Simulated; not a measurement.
# SnAs (Fm-3m): notebook

One crystal, SnAs, is run at these levels: PBE, PBE+D4; tasks: single point, band structure, elastic constants.

All numbers are computed with an electronic-structure code; they aren't measurements. Logs are shortened: lines on timing, memory, paths and dates and some standing lists are left out, and cuts for length are marked.

## (1) The structure

Symmetry: Fm-3m, No. 225, cubic system. The conventional cell has a = 5.681 Å, b = 5.681 Å, c = 5.681 Å, α = 90.00°, β = 90.00°, γ = 90.00°. Sn (site symmetry m-3m) has 6 As at 2.84 Å as nearest neighbours. Around As (site symmetry m-3m) lie 6 Sn at 2.84 Å.

## (2) Single point, PBE, 21.54 Å³/atom (volume scaled by 0.94)

Input file input.yaml:

```yaml
crystal:
  lattice:
    - [0.0, 2.7825143418, 2.7825143418]
    - [2.7825143418, 0.0, 2.7825143418]
    - [2.7825143418, 2.7825143418, 0.0]
  atoms:
    - { symbol: Sn, position: [0.0, 0.0, 0.0] }
    - { symbol: As, position: [0.5, 0.5, 0.5] }
kpoints:
  mp_grid: { grid: [8, 8, 8] }
scf:
  occupations: { method: fermi_dirac, width: 0.05 }
hamiltonian:
  xc: pbe
  pseudopotentials: { kind: all_electron, lapw: { basis_error: 0.0005 } }
output:
  forces: true
  stress: true
  eigenvalues: true
```

Potentials or basis: all-electron LAPW, scalar-relativistic.

Command:

```sh
dft run input.yaml --threads 1 --pin off --max-ram 2560MiB --backend cpu --events-out ev --progress --plain --runs-dir out
```

Output:

```text
Warning: RAYON_NUM_THREADS=1 ignored (pool sized by the plan → 1); use --threads N
LAPW: plane waves up to 8.263 Å⁻¹, error target 5.0e-4 eV per atom; small_component_spin mean_spin; As in spheres of 1.347 Å, 23 of its electrons in bands, Dirac shells []; Sn in spheres of 1.435 Å, 22 of its electrons in bands, Dirac shells [] (how accurate: hamiltonian.pseudopotentials.lapw.basis_error, Limitations)
Engine: dft, aarch64-unknown-linux-gnu
Pseudopotentials: kind: all_electron
Pseudopotential: Sn, LAPW, valence charge 22, lapw/all_electron/scalar/gaussian/Sn, Koelling and Harmon's equation, gaussian nucleus
Pseudopotential: As, LAPW, valence charge 23, lapw/all_electron/scalar/gaussian/As, Koelling and Harmon's equation, gaussian nucleus
Functional definition: PBE
  parameter kappa = 0.804
  parameter beta = 0.06672455060314922
  exchange = pbe_x(kappa = kappa, mu = beta*pi^2/3)
  correlation = pbe_c(beta = beta)
Crystal: 2 atoms, lattice volume = 43.087 Å³
Basis set: ecut = 260.12064408649064 eV, 411 PW (Γ), exchange–correlation at level 2
Bands: 27, of which v1, the nominal top of the filled ones, is band 23 counted from 1 (22 counted from 0)
Symmetry: 48 space group operations
Space group: Fm-3m (ITA 225), of the structure as read, at distance tolerance 3.5e-5 Å
k-points: 29 of 512
Non-local potential: Sn, projectors of the file, none
Non-local potential: As, projectors of the file, none
Initial density: superposition of atomic densities (chi_scale 0.1, normalization cell, long waves kept (reshape's long-wave potential 0.00 eV rms))
Initial wavefunctions: plane waves of lowest kinetic energy (no species holds an atomic orbital)
Functional: x = pbe(κ = 0.804, μ = 0.2195149727645171), c = pbe(β = 0.06672455060314922)
iter 1 solved again at ethr=7.69e-4 eV; its pass at ethr=1.00e-1 eV (dr2=3.46e-1 eV) is discarded
SCF iter   1: F=—  HF=-229613.379007 eV  |F-HF|=—  |Δ(HF+E_count)|=         —  Δρ=2.18e-2  dr2=3.46e-1  ethr=7.69e-4  ⟨swp⟩=2.2  Hψ=4995  notcnv=0
preconditioner: auto → Kerker (q_TF=auto, 2.748 Å⁻¹)  [metal: Δε(μ)=0.158 eV  Ē_g=18.473 eV  σ=0.050 eV  W_gap=0.50  n_scr=14 (ndim 8)  ℏωp=24.7 eV  f_vac=0.000  D(μ)=1.20/eV (n_scr^D=8)]
SCF iter   2: F=—  HF=-229613.295310 eV  |F-HF|=—  |Δ(HF+E_count)|=   8.37e-2  Δρ=1.38e-2  dr2=1.38e-1  ethr=7.69e-4  ⟨swp⟩=2.0  Hψ=2408  notcnv=0
SCF iter   3: F=—  HF=-229613.277105 eV  |F-HF|=—  |Δ(HF+E_count)|=   1.82e-2  Δρ=6.68e-3  dr2=3.53e-2  ethr=3.08e-4  ⟨swp⟩=2.0  Hψ=2298  notcnv=0
iter 4 solved again at ethr=6.56e-6 eV; its pass at ethr=7.84e-5 eV (dr2=2.95e-3 eV) is discarded
SCF iter   4: F=—  HF=-229613.276699 eV  |F-HF|=—  |Δ(HF+E_count)|=   4.06e-4  Δρ=2.02e-3  dr2=2.95e-3  ethr=6.56e-6  ⟨swp⟩=2.0  Hψ=3978  notcnv=0
SCF iter   5: F=—  HF=-229613.275686 eV  |F-HF|=—  |Δ(HF+E_count)|=   1.01e-3  Δρ=6.39e-4  dr2=1.61e-4  ethr=6.56e-6  ⟨swp⟩=2.0  Hψ=2282  notcnv=0
SCF iter   6: F=—  HF=-229613.275805 eV  |F-HF|=—  |Δ(HF+E_count)|=   1.19e-4  Δρ=2.34e-4  dr2=2.29e-5  ethr=3.59e-7  ⟨swp⟩=3.0  Hψ=2346  notcnv=0
SCF iter   7: F=—  HF=-229613.275796 eV  |F-HF|=—  |Δ(HF+E_count)|=   9.16e-6  Δρ=1.05e-4  dr2=5.76e-6  ethr=5.09e-8  ⟨swp⟩=3.0  Hψ=2354  notcnv=0
SCF iter   8: F=—  HF=-229613.275800 eV  |F-HF|=—  |Δ(HF+E_count)|=   4.09e-6  Δρ=3.75e-5  dr2=1.05e-6  ethr=1.28e-8  ⟨swp⟩=3.0  Hψ=2398  notcnv=0
SCF iter   9: F=—  HF=-229613.275800 eV  |F-HF|=—  |Δ(HF+E_count)|=   1.52e-7  Δρ=1.33e-5  dr2=1.21e-7  ethr=2.34e-9  ⟨swp⟩=2.8  Hψ=2328  notcnv=0
SCF iter  10: F=-229613.275800 eV  HF=-229613.275800 eV  |F-HF|=9.90e-10  |Δ(HF+E_count)|=   7.68e-9  Δρ=2.62e-6  dr2=2.66e-9  ethr=2.69e-10  ⟨swp⟩=2.0  Hψ=2280  notcnv=0
SCF 1 converged in 10 iterations: F = -229613.275800 eV  dr2 = 2.66e-9
SCF converged after 10 iterations
Free energy (F): -229613.275800 eV
Harris-Foulkes:  -229613.275800 eV  (|F-HF|=9.90e-10)
Internal energy: -229613.267375 eV  (E = F + TS)
E sigma→0 (E₀):  -229613.271588 eV
Entropy (-TS):   -0.008425 eV (-4.212 meV/atom)
Fermi energy:    14.647104 eV
--- Per-component energies (eV) ---
  E_band       = -1876.245112
  E_kinetic    = 239687.853078
  E_xc         = -6781.936582
  E_electrostatic = -462519.183871  (all electrons and nuclei)
  E_smearing   = -0.008425  (= −TS)
  E_closure    = 0.000000  (closes the sum)
  E_atoms      = -229604.869259  (free atoms, spherical and without spin; not in F)
  Σ components = -229613.275800   (vs F -229613.275800, Δ=0.00e0)
  Basis errors (estimates in eV, not in F): energy 1.8e-4 per atom: plane waves 1.6e-4 (8.6e-5 summed), levels above the bands 1.0e-54, relativity 2.5e-8, radial functions 1.7e-5, core shells 2.0e-8; eigenvalues (radial functions only) 6.9e-7; not estimated: angular momenta, meshes, grids; target (lapw.basis_error) 5.0e-4; muffin-tin radii As 1.347 Å, Sn 1.435 Å
--- Forces (eV/Å), atoms counted from 1 ---
  atom   1  Sn     0.00000000     0.00000000    -0.00000000
  atom   2  As     0.00000000    -0.00000000     0.00000000
  max |Σ_I F_I| component: 1.82e-30 eV/Å
--- Stress (GPa, compression-positive) ---
       10.770404      -0.000000      -0.000000
       -0.000000      10.770404       0.000000
       -0.000000       0.000000      10.770404
  P = ⅓ Tr σ = 10.7704 GPa (107.704 kbar)
--- Band table (eV; the first three rows and the last of 29) ---
  k-point 0: bands = ["-170.5053", "-114.9156", "-113.8783", "-113.8783", "-113.8783", "-70.7059", "-70.7059", "-70.7059", "-20.9281", "-20.9281", "-20.9196", "-20.9196", "-20.9196", "-6.9761", "-6.9761", "-6.9645", "-6.9645", "-6.9645", "0.8034", "12.6579", "13.4609", "13.4609", "13.4609", "20.5614", "20.5614", "20.5614", "20.6964"]
  k-point 1: bands = ["-170.5053", "-114.9156", "-113.8783", "-113.8783", "-113.8783", "-70.7060", "-70.7059", "-70.7059", "-20.9279", "-20.9279", "-20.9195", "-20.9194", "-20.9194", "-6.9790", "-6.9790", "-6.9640", "-6.9606", "-6.9606", "1.0080", "10.8605", "13.4824", "13.4824", "14.8269", "19.3873", "19.3873", "19.4346", "20.8223"]
  k-point 2: bands = ["-170.5053", "-114.9156", "-113.8783", "-113.8783", "-113.8783", "-70.7060", "-70.7060", "-70.7060", "-20.9276", "-20.9276", "-20.9193", "-20.9190", "-20.9190", "-6.9874", "-6.9874", "-6.9629", "-6.9498", "-6.9498", "1.6063", "8.6713", "13.5855", "13.5855", "15.6219", "17.7896", "17.7896", "18.4162", "21.3828"]
  k-point 28: bands = ["-170.5053", "-114.9156", "-113.8783", "-113.8783", "-113.8783", "-70.7061", "-70.7061", "-70.7060", "-20.9282", "-20.9269", "-20.9188", "-20.9188", "-20.9172", "-7.0280", "-6.9774", "-6.9524", "-6.9524", "-6.9197", "4.0861", "7.3636", "9.3489", "9.3489", "15.7713", "17.0518", "20.7215", "20.7215", "24.2705"]
```

Wall time 20 s (1 thread of Arm Neoverse N1, shared host); peak memory 0.32 GiB.

What came out:

* Free energy: -229613.2758 eV
* Pressure: 10.8 GPa
* Band gap on the k mesh: none (metal or under the smearing width)

## (3) Single point, PBE, 22.00 Å³/atom (volume scaled by 0.96)

Edit input.yaml of step 2 so:

```diff
@@ -2,5 +2,5 @@
   lattice:
-    - [0.0, 2.7825143418, 2.7825143418]
-    - [2.7825143418, 0.0, 2.7825143418]
-    - [2.7825143418, 2.7825143418, 0.0]
+    - [0.0, 2.8021101589, 2.8021101589]
+    - [2.8021101589, 0.0, 2.8021101589]
+    - [2.8021101589, 2.8021101589, 0.0]
   atoms:
```

Potentials or basis: all-electron LAPW, scalar-relativistic.

Command:

```sh
dft run input.yaml --threads 1 --pin off --max-ram 2560MiB --backend cpu --events-out ev --progress --plain --runs-dir out
```

Run time: 19 s. Hardware: 1 thread of Arm Neoverse N1, shared host; peak memory 0.32 GiB.

Results (log left out):

```
Free energy            : -229613.3310 eV
Pressure               : 8.6 GPa
Band gap on the k mesh : none (metal or under the smearing width)
```

## (4) Single point, PBE, 22.46 Å³/atom (volume scaled by 0.98)

Edit input.yaml of step 3 so:

```diff
@@ -2,5 +2,5 @@
   lattice:
-    - [0.0, 2.8021101589, 2.8021101589]
-    - [2.8021101589, 0.0, 2.8021101589]
-    - [2.8021101589, 2.8021101589, 0.0]
+    - [0.0, 2.8214356672, 2.8214356672]
+    - [2.8214356672, 0.0, 2.8214356672]
+    - [2.8214356672, 2.8214356672, 0.0]
   atoms:
```

Command:

```sh
dft run input.yaml --threads 1 --pin off --max-ram 2560MiB --backend cpu --events-out ev --progress --plain --runs-dir out
```

Run time: 16 s. Hardware: 1 thread of Arm Neoverse N1, shared host; peak memory 0.31 GiB.

Results (log left out):

| Property | Result |
| --- | --- |
| Free energy | -229613.3742 eV |
| Pressure | 6.6 GPa |
| Band gap on the k mesh | none (metal or under the smearing width) |

## (5) Single point, PBE, 22.92 Å³/atom

Edit input.yaml of step 4 so:

```diff
@@ -2,5 +2,5 @@
   lattice:
-    - [0.0, 2.8214356672, 2.8214356672]
-    - [2.8214356672, 0.0, 2.8214356672]
-    - [2.8214356672, 2.8214356672, 0.0]
+    - [0.0, 2.8405, 2.8405]
+    - [2.8405, 0.0, 2.8405]
+    - [2.8405, 2.8405, 0.0]
   atoms:
```

Command:

```sh
dft run input.yaml --threads 1 --pin off --max-ram 2560MiB --backend cpu --events-out ev --progress --plain --runs-dir out
```

Wall time 16 s (1 thread of Arm Neoverse N1, shared host); peak memory 0.31 GiB.

It converged, with:

```yaml
Free_energy: -229613.4069 eV
Pressure: 4.9 GPa
Band_gap_on_the_k_mesh: none (metal or under the smearing width)
```

## (6) Single point, PBE, 23.38 Å³/atom (volume scaled by 1.02)

Edit input.yaml of step 5 so:

```diff
@@ -2,5 +2,5 @@
   lattice:
-    - [0.0, 2.8405, 2.8405]
-    - [2.8405, 0.0, 2.8405]
-    - [2.8405, 2.8405, 0.0]
+    - [0.0, 2.8593118065, 2.8593118065]
+    - [2.8593118065, 0.0, 2.8593118065]
+    - [2.8593118065, 2.8593118065, 0.0]
   atoms:
```

Potentials or basis: all-electron LAPW, scalar-relativistic.

Command:

```sh
dft run input.yaml --threads 1 --pin off --max-ram 2560MiB --backend cpu --events-out ev --progress --plain --runs-dir out
```

Run time: 16 s. Hardware: 1 thread of Arm Neoverse N1, shared host; peak memory 0.31 GiB.

Results (log left out):

| Property | Result |
| --- | --- |
| Free energy | -229613.4301 eV |
| Pressure | 3.3 GPa |
| Band gap on the k mesh | none (metal or under the smearing width) |

## (7) Single point, PBE, 23.84 Å³/atom (volume scaled by 1.04)

Edit input.yaml of step 6 so:

```diff
@@ -2,5 +2,5 @@
   lattice:
-    - [0.0, 2.8593118065, 2.8593118065]
-    - [2.8593118065, 0.0, 2.8593118065]
-    - [2.8593118065, 2.8593118065, 0.0]
+    - [0.0, 2.8778792866, 2.8778792866]
+    - [2.8778792866, 0.0, 2.8778792866]
+    - [2.8778792866, 2.8778792866, 0.0]
   atoms:
```

Command:

```sh
dft run input.yaml --threads 1 --pin off --max-ram 2560MiB --backend cpu --events-out ev --progress --plain --runs-dir out
```

It took 16 s on 1 thread of Arm Neoverse N1, shared host; peak memory 0.31 GiB.

Results (log left out):

- Free energy: -229613.4447 eV
- Pressure: 1.8 GPa
- Band gap on the k mesh: none (metal or under the smearing width)

## (8) Single point, PBE, 24.29 Å³/atom (volume scaled by 1.06)

Edit input.yaml of step 7 so:

```diff
@@ -2,5 +2,5 @@
   lattice:
-    - [0.0, 2.8778792866, 2.8778792866]
-    - [2.8778792866, 0.0, 2.8778792866]
-    - [2.8778792866, 2.8778792866, 0.0]
+    - [0.0, 2.8962102221, 2.8962102221]
+    - [2.8962102221, 0.0, 2.8962102221]
+    - [2.8962102221, 2.8962102221, 0.0]
   atoms:
```

Command:

```sh
dft run input.yaml --threads 1 --pin off --max-ram 2560MiB --backend cpu --events-out ev --progress --plain --runs-dir out
```

Wall time 16 s (1 thread of Arm Neoverse N1, shared host); peak memory 0.31 GiB.

The run converged. Its results:

- Free energy: -229613.4514 eV
- Pressure: 0.5 GPa
- Band gap on the k mesh: none (metal or under the smearing width)

[end of part 1 of 2]
